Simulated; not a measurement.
# Strain response of BaHg

All numbers below come from DFT r2SCAN, scalar-relativistic, plane waves, PAW. Settings: 500 eV cutoff, 10×10×10 k-mesh, Gaussian smearing of 0.10 eV, no spin polarisation.

Reference structure (relaxed):

```
CELL_PARAMETERS angstrom
4.16517 0.00000 0.00000
0.00000 4.16517 0.00000
0.00000 0.00000 4.16517
ATOMIC_POSITIONS crystal
Ba 0.00000 0.00000 0.00000
Hg 0.50000 0.50000 0.50000
```

Deformation: uniaxial strain along a, with the lengths of b and c and the atoms relaxed and the angles held, all within the symmetry that the strain leaves. Energies are extrapolated to zero smearing. Stress is positive in compression, on the Cartesian axes of the cell above.

Spin–orbit coupling is left out, which can shift energies with elements as heavy as these.

Strains computed: -6.0, -4.0, -2.0, +2.0, +4.0, +6.0 %.

Q: At which strain does the energy stand 16.5 meV/atom over the relaxed crystal with σxx = 2.28, σyy = 0.00, σzz = 0.00 GPa?

A: -6.0 %.

Wall time of the runs with 2 atoms in the input, where recorded: r2SCAN single point, 12 s; r2SCAN cell relaxation (6 runs), 52 to 93 s each. They ran on one thread (processor not recorded). This isn't a like-for-like benchmark. The program was a development build.
